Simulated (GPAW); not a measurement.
BeS:

```
S Be
1.0
     0.00000    2.42500    2.42500
     2.42500    0.00000    2.42500
     2.42500    2.42500    0.00000
S Be
1 1
Direct
  0.75000 0.75000 0.75000
  0.00000 0.00000 0.00000
```

| Property | Result |
| --- | --- |
| Program | GPAW 26.7.0 |
| Task | relaxation of cell and atoms |
| Functional | LDA |
| Potentials or basis | the program's PAW data sets (release 1.2.1) made for this functional |
| Cutoff | 800 eV |
| Basis | pw |
| k mesh | 9 × 9 × 9 |
| Occupations | fermi-dirac, width 0.05 eV |
| Spin | no spin polarisation |

At the start: pressure -2.6 GPa; volume 14.26 Å³/atom.

Task: How do energy, volume and symmetry change on relaxing?

Result: Over 3 steps the energy falls by 3.1 meV/atom and the volume is 13.87 Å³/atom (-2.7 %); space group F-43m (No. 216, to 0.05 Å).

The path:
| step | energy change (eV) | largest force (eV/Å) | pressure (GPa) | volume (Å³) |
| --- | --- | --- | --- | --- |
| 1 | 0.0000 | 0.0000 | -2.63 | 28.52 |
| 2 | -0.0021 | 0.0000 | -2.17 | 28.38 |
| 3 | -0.0062 | 0.0000 | 0.06 | 27.74 |

Final structure:
```yaml
crystal:
  lattice:
    - [0.00000, 2.40270, 2.40270]
    - [2.40270, 0.00000, 2.40270]
    - [2.40270, 2.40270, 0.00000]
  atoms:
    - { symbol: S, position: [0.75000, 0.75000, 0.75000] }
    - { symbol: Be, position: [0.00000, 0.00000, 0.00000] }
```

Caveat: the real-space grid changes only in steps as the cell moves.

Cost: the LDA cell relaxation behind this (2 atoms in its input) took 34 s of wall time on one thread of Arm Neoverse V1. The host was shared with other jobs.
